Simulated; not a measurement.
Crystal: CaSb2.

```
Sb Ca
1.0
     4.69673    0.00000    0.00000
     0.00000    4.27080    0.00000
    -2.02930    0.00000    8.76930
Sb Ca
4 2
Direct
  0.95001 0.75000 0.38303
  0.04999 0.25000 0.61697
  0.19961 0.75000 0.98053
  0.80039 0.25000 0.01947
  0.59071 0.75000 0.71222
  0.40929 0.25000 0.28778
```

The cell is a database's computed one.

- Program: an electronic-structure code
- Task: relaxation of cell and atoms
- Functional: PBEsol
- Potentials or basis: built-in PAW
- Cutoff: 420 eV (not typed: the program's choice for these potentials)
- k mesh: 6 × 6 × 3
- Occupations: fermi-dirac, width 0.05 eV
- Spin: no spin polarisation

At the start: volume 29.32 Å³/atom.

Where does the relaxation end?

It ends after 8 steps and the volume is 27.14 Å³/atom (-7.4 %); space group Cmcm (No. 63, to 0.05 Å).

The path:
```tsv
step	energy change (eV)	largest force (eV/Å)	volume (Å³)
1	0.0000	0.2704	175.90
2	-0.0989	0.1995	163.21
3	-0.1240	0.0970	164.08
4	-0.1368	0.1076	163.39
5	-0.1395	0.0210	162.74
6	-0.1398	0.0073	162.83
7	-0.1399	0.0043	162.85
8	-0.1379	0.0043	162.85
```

Final structure:
```
Sb Ca
1.0
     4.55204    0.00000   -0.08123
     0.00000    4.26692    0.00000
    -2.11845    0.00000    8.42224
Sb Ca
4 2
Direct
  0.93627 0.75000 0.37715
  0.06373 0.25000 0.62285
  0.24370 0.75000 0.98729
  0.75630 0.25000 0.01271
  0.60404 0.75000 0.70522
  0.39596 0.25000 0.29478
```

Caveat: the plane-wave basis is chosen anew once the cell has moved, so the energies of steps on either side of that aren't comparable; the PAW data sets come from PBE, with cores solved anew for the run's functional, which leaves a small shift of forces and pressure.

A run of the PBEsol cell relaxation behind this (6 atoms in its input) took 3.7 min (wall time) on one thread of Intel Xeon at 2.3 GHz, with a peak memory of 0.61 GiB. Command: `dft run input.yaml --threads 1 --pin off --max-ram 3584MiB --backend cpu --events-out ev --progress --plain --runs-dir out`. The host was shared, so the time is rough. The program was a development build.
